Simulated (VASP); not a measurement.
**SiRu: relaxation of cell and atoms with LDA**

SiRu:

```xyz
2
Lattice="2.9161 0.0000 0.0000 0.0000 2.9161 0.0000 0.0000 0.0000 2.9161" Properties=species:S:1:pos:R:3 pbc="T T T"
Si    1.4581    1.4581    1.4581
Ru    0.0000    0.0000    0.0000
```

The cell comes from a database or a generator and needn't be the stable form of this composition.

* Program: VASP 6.6.1
* Task: relaxation of cell and atoms
* Functional: LDA
* Potentials or basis: VASP PAW LDA potentials, release 64 (Si, Ru_pv)
* Cutoff: 600 eV
* k mesh: 14 × 14 × 14
* Occupations: gaussian, width 0.1 eV
* Spin: no spin polarisation
* Further INCAR settings: ALGO = Normal; EDIFF = 1e-07; IBRION = 2; EDIFFG = -0.005; NSW = 90; ISIF = 3

```yaml
Relaxed_volume: 12.14 Å³/atom
Relaxed_cell: a = 2.895 Å, b = 2.895 Å, c = 2.895 Å, α = 90.00°, β = 90.00°, γ = 90.00°
Space_group_after_relaxing_to_0.05_Å: Pm-3m (No. 221)
Energy_gained_by_relaxing: 4.8 meV/atom
Ionic_steps: 4
Pressure_after_relaxing: 0.0 GPa
Band_gap_on_the_k_mesh: none (metal or under the smearing width)
```

Step by step:
| step | energy change (eV) | largest force (eV/Å) | pressure (GPa) | volume (Å³) |
| --- | --- | --- | --- | --- |
| 1 | 0.0000 | 0.0000 | -5.82 | 24.80 |
| 2 | 0.0358 | 0.0000 | 14.33 | 23.22 |
| 3 | -0.0097 | 0.0000 | -0.10 | 24.28 |
| 4 | -0.0097 | 0.0000 | 0.03 | 24.27 |

Final structure:
```
Si Ru
1.0
     2.89547    0.00000    0.00000
     0.00000    2.89547    0.00000
     0.00000    0.00000    2.89547
Si Ru
1 1
Direct
  0.50000 0.50000 0.50000
  0.00000 0.00000 0.00000
```

Levels at points of the mesh, in eV from the Fermi level:
```csv
k point,band 5,band 6,band 7,band 8,band 9,band 10,band 11,band 12,band 13
"(0.00, 0.00, 0.00)",-5.41,-5.41,-1.00,-1.00,-1.00,2.57,2.57,2.57,9.47
"(0.50, 0.00, 0.00)",-8.56,-4.40,-3.52,-3.52,-0.64,1.13,5.33,8.96,8.96
"(0.50, 0.50, 0.00)",-4.78,-4.38,-4.38,-2.65,-2.65,0.62,3.38,4.47,5.90
"(0.50, 0.50, 0.50)",-7.37,-7.37,-3.28,0.73,0.73,2.74,2.74,2.74,6.57
```

Run time: 40 s on 1 thread of Intel(R) Xeon(R) Platinum 8488C (Sapphire Rapids), with other jobs on the host, peak memory 0.17 GiB.
